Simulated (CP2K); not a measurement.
Crystal: CdAu.

```
Au Cd
1.0
     3.32000    0.00000    0.00000
     0.00000    3.32000    0.00000
     0.00000    0.00000    3.32000
Au Cd
1 1
Cartesian
  0.0000 0.0000 0.0000
  1.6600 1.6600 1.6600
```

| Property | Result |
| --- | --- |
| Program | CP2K 2026.2 |
| Task | single point |
| Functional | PBE |
| Potentials or basis | POTENTIAL_UZH Au GTH-PBE-q11, Cd GTH-PBE-q12; TZVP-MOLOPT-PBE-GTH basis |
| Density cutoff | 6803 eV |
| k mesh | 8 × 8 × 8 |
| Occupations | fermi-dirac, width 0.05 eV |
| Spin | no spin polarisation |

On this cell: pressure 8.6 GPa; largest force zero by symmetry; band gap on the k mesh none (metal or under the smearing width).

The same run follows on a disturbed copy (atoms moved at random, drawn with an rms of 0.05 Å):

```
CELL_PARAMETERS angstrom
3.32000 0.00000 0.00000
0.00000 3.32000 0.00000
0.00000 0.00000 3.32000
ATOMIC_POSITIONS crystal
Au 0.01540 0.99654 0.00079
Cd 0.51629 0.51501 0.49957
```

**Question.** What changes?

**Answer.** The energy (extrapolated to zero smearing) moves by +4.6 meV/atom; pressure 8.8 GPa; largest force 0.301 eV/Å; band gap on the k mesh none (metal or under the smearing width).

Forces in eV/Å, atoms in the order of the input:
```
Au   0.015  0.300 -0.020
Cd  -0.012 -0.298  0.020
```

Stress tensor (GPa, compression positive):
```
 8.88  0.02  0.00
 0.02  8.70 -0.02
 0.00 -0.02  8.88
```

Caveats: the basis of atomic orbitals isn't converged, which shifts pressures, moduli and gaps.

Of two timed runs behind this (PBE single point; inputs of 2 atoms), the shorter took 56 s of wall time and the longer 82 s, on one thread of Arm Neoverse V2. Launch command: `OMP_NUM_THREADS=1 cp2k.psmp -i cdau_scf.inp -o cdau_scf.out`. The hosts were shared with other jobs.
